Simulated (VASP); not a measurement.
The system is TiRh.

```xyz
2
Lattice="2.9406 0.0000 0.0000 0.0000 2.9406 0.0000 0.0000 0.0000 3.4110" Properties=species:S:1:pos:R:3 pbc="T T T"
Ti    1.4703    1.4703    1.7055
Rh    0.0000    0.0000    0.0000
```

The cell comes from a database or a generator and needn't be the stable form of this composition.

```yaml
Program: VASP 6.6.1
Task: relaxation of cell and atoms
Functional: PBE
Potentials_or_basis: VASP PAW PBE potentials, release 64 (Ti_sv, Rh_pv)
Cutoff: 600 eV
k_mesh: 6 × 6 × 6
Occupations: gaussian, width 0.1 eV
Spin: no spin polarisation
```

At the start: pressure 3.0 GPa; volume 14.75 Å³/atom.

Q: Where does the relaxation end?

A: Over 4 steps the energy falls by 2.5 meV/atom and the volume is 14.98 Å³/atom (+1.6 %); space group P4/mmm (No. 123, to 0.05 Å).

The path:
```
step  energy change (eV)  largest force (eV/Å)  pressure (GPa)  volume (Å³)
   1              0.0000                0.0000            3.04        29.50
   2              0.0057                0.0000           -4.41        30.70
   3             -0.0047                0.0000           -0.08        29.97
   4             -0.0050                0.0000           -0.09        29.96
```

Final structure:
```
CELL_PARAMETERS angstrom
2.95026 0.00000 0.00000
0.00000 2.95026 0.00000
0.00000 0.00000 3.44260
ATOMIC_POSITIONS crystal
Ti 0.50000 0.50000 0.50000
Rh 0.00000 0.00000 0.00000
```

The PBE cell relaxation behind this (2 atoms in its input) took 39 s (wall time) on one MPI rank of Intel Xeon Platinum 8488C (Sapphire Rapids). The command was `mpirun -np 1 vasp_std > vasp.out`. The host was shared with other jobs.
